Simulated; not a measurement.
A 2-atom cell of ZnSe started from a crystallographic database, relaxed with r2SCAN. The symmetry is F-43m (No. 216, cubic); conventional cell a = 5.665 Å, 22.72 Å³ an atom. Around Zn lie 4 Se at 2.45 Å; around Se lie 4 Zn at 2.45 Å.

The axes x, y and z are those of this cell:
```yaml
crystal:
  lattice:
    - [0.00000, 2.83242, 2.83242]
    - [2.83242, 0.00000, 2.83242]
    - [2.83242, 2.83242, 0.00000]
  atoms:
    - { symbol: Zn, position: [0.00000, 0.00000, 0.00000] }
    - { symbol: Se, position: [0.25000, 0.25000, 0.25000] }
```

Unstrained: With PBE the gap is 1.294 eV and direct, at Γ. With r2SCAN the gap is 1.869 eV and direct, at Γ. The HSE06 gap is direct at Γ: 2.422 eV. Meshes: PBE 8×8×8, r2SCAN 8×8×8, HSE06 6×6×6. Strains are changes of length per length, and xy shears are angles. After each strain the atoms were relaxed again with r2SCAN within the symmetry that the strain leaves, so tilts or polar shifts that break it weren't tested; points keep the names that they have in the unstrained zone. Spin-unpolarised throughout; all numbers are computed.

(1) Apply xy shear, engineering strain (angle) -2.64 %. How far does the gap move, against the unstrained cell?

(2) Apply uniaxial -1.57 % along x, other directions held. How far does the gap move, against the unstrained cell?

Results:

(1) PBE: the gap goes from 1.294 to 1.210 eV (-0.084 eV); with r2SCAN the top three valence levels at Γ, degenerate before, become 1+1+1 from the top over 156 meV. r2SCAN: the gap goes from 1.869 to 1.781 eV (-0.088 eV). HSE06: the gap goes from 2.422 to 2.331 eV (-0.091 eV). The r2SCAN energy rises by 2.1 meV an atom.

(2) PBE: the gap goes from 1.294 to 1.319 eV (+0.025 eV); with r2SCAN the top three valence levels at Γ, degenerate before, become 1+2 from the top over 59 meV. r2SCAN: the gap goes from 1.869 to 1.898 eV (+0.029 eV). HSE06: the gap goes from 2.422 to 2.453 eV (+0.031 eV). The r2SCAN energy rises by 1.6 meV an atom.

The runs are scalar-relativistic, without spin-orbit coupling.

The meshes of the hybrids are coarse, so their gaps aren't converged to the digits shown.

The splittings at Γ are without spin-orbit coupling, which regroups them where it is of like size or larger.

Wall-clock times with 2 atoms in the input: PBE single point (3 runs), 0.65 to 1.4 s each; r2SCAN single point (3 runs), 1.2 to 3.2 s each; HSE06 single point (3 runs), 17 to 70 s each. They ran on 4 threads of AMD EPYC 9R45 (Zen 5) or Intel Xeon Platinum 8259CL (Skylake/Cascade Lake). Launch command: `dft run input.yaml --threads 4 --pin off --max-ram 5529MiB --backend cpu --events-out ev --progress --plain --runs-dir out`. Each time covers all that its run computed. The hosts were shared with other jobs. The program was a development build.
